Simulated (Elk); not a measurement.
A run of Elk 11.2.3 (patched build) is set up as follows.

elk.in

```
tasks
  0
  21

xctype
  100 208 12

rgkmax
  8.0

gmaxvr
  14.0

lmaxapw
  9

lmaxo
  8

nrmtscf
  1.5

nempty
  8

epsengy
  1e-05

maxscl
  120

stype
  3

swidth
  0.001837466

mixtype
  1

beta0
  0.15

metagga
  .true.

plot1d
  10 80
  0.0 0.0 0.0
  0.5 0.0 0.5
  0.5 0.25 0.75
  0.375 0.375 0.75
  0.0 0.0 0.0
  0.5 0.5 0.5
  0.625 0.25 0.625
  0.5 0.25 0.75
  0.5 0.5 0.5
  0.375 0.375 0.75

sppath
  './'

avec
  0.00000000000 5.15044855267 5.15044855267
  5.15044855267 0.00000000000 5.15044855267
  5.15044855267 5.15044855267 0.00000000000

atoms
  2
  'P.in'
  1
  0.7500000000 0.7500000000 0.7500000000   0.000 0.000 0.000
  'Al.in'
  1
  0.0000000000 0.0000000000 0.0000000000   0.000 0.000 0.000

ngridk
  8 8 8
```

The input P.in:

```
 'P'                                        : spsymb
 'phosphorus'                               : spname
  -15.0000                                  : spzn
   56461.71230                              : spmass
  0.516398E-06    2.0800    39.7177    400    : rminsp, rmt, rmaxsp, nrmt
   7                                        : nstsp
   1   0   1   2.00000  T                   : nsp, lsp, ksp, occsp, spcore
   2   0   1   2.00000  T
   2   1   1   2.00000  T
   2   1   2   4.00000  T
   3   0   1   2.00000  F
   3   1   1   1.00000  F
   3   1   2   2.00000  F
   1                                        : apword
    0.1500   0  F                           : apwe0, apwdm, apwve
   0                                        : nlx
  4    : nlorb
   0   2                                    : lorbl, lorbord
    0.1500   0  F                           : lorbe0, lorbdm, lorbve
    0.1500   1  F
   1   2                                    : lorbl, lorbord
    0.1500   0  F                           : lorbe0, lorbdm, lorbve
    0.1500   1  F
   0   2                                    : lorbl, lorbord
    0.1500   0  F                           : lorbe0, lorbdm, lorbve
   -0.5151   0  T
   2   2
    0.3000   0  F
    0.3000   1  F
```

The input Al.in:

```
 'Al'                                       : spsymb
 'aluminium'                                : spname
  -13.0000                                  : spzn
   49184.33496                              : spmass
  0.554700E-06    2.0800    55.3437    400    : rminsp, rmt, rmaxsp, nrmt
   6                                        : nstsp
   1   0   1   2.00000  T                   : nsp, lsp, ksp, occsp, spcore
   2   0   1   2.00000  T
   2   1   1   2.00000  F
   2   1   2   4.00000  F
   3   0   1   2.00000  F
   3   1   1   1.00000  F
   1                                        : apword
    0.1500   0  F                           : apwe0, apwdm, apwve
   0                                        : nlx
  4    : nlorb
   0   2                                    : lorbl, lorbord
    0.1500   0  F                           : lorbe0, lorbdm, lorbve
    0.1500   1  F
   1   2                                    : lorbl, lorbord
    0.1500   0  F                           : lorbe0, lorbdm, lorbve
    0.1500   1  F
   1   2                                    : lorbl, lorbord
    0.1500   0  F                           : lorbe0, lorbdm, lorbve
   -2.5562   0  T
   2   2
    0.3000   0  F
    0.3000   1  F
```

Potentials or basis: APW+lo.

Run with:

```sh
$ OMP_NUM_THREADS=4 elk
```

(1) What does it give for the band gap on the k mesh?

(2) What does it give for the band gap along the path?

Answers

(1) 2.34 eV, indirect (least direct gap 4.29 eV).

(2) 2.34 eV, indirect (least direct gap 4.29 eV).

Caveat: this is a model potential without an energy functional, so only levels have meaning; some core charge leaks from the spheres.

**Measured values to compare with.**

From a printed reference work, data compilation, for a bulk crystal of AlP at 4.2 K: band gap 2.505 eV (indirect).

Against the measured gap of AlP, 2.505 eV (indirect; 4.2 K; a printed reference work, data compilation), the calculated 2.34 eV is off by -0.16 eV. The value is that of TB-mBJ, without temperature or zero-point motion.

The TB-mBJ band structure behind this (2 atoms in its input) took 28 s (wall time) on 4 threads of Arm Neoverse V2. The host was shared with other jobs, which can slow a run.
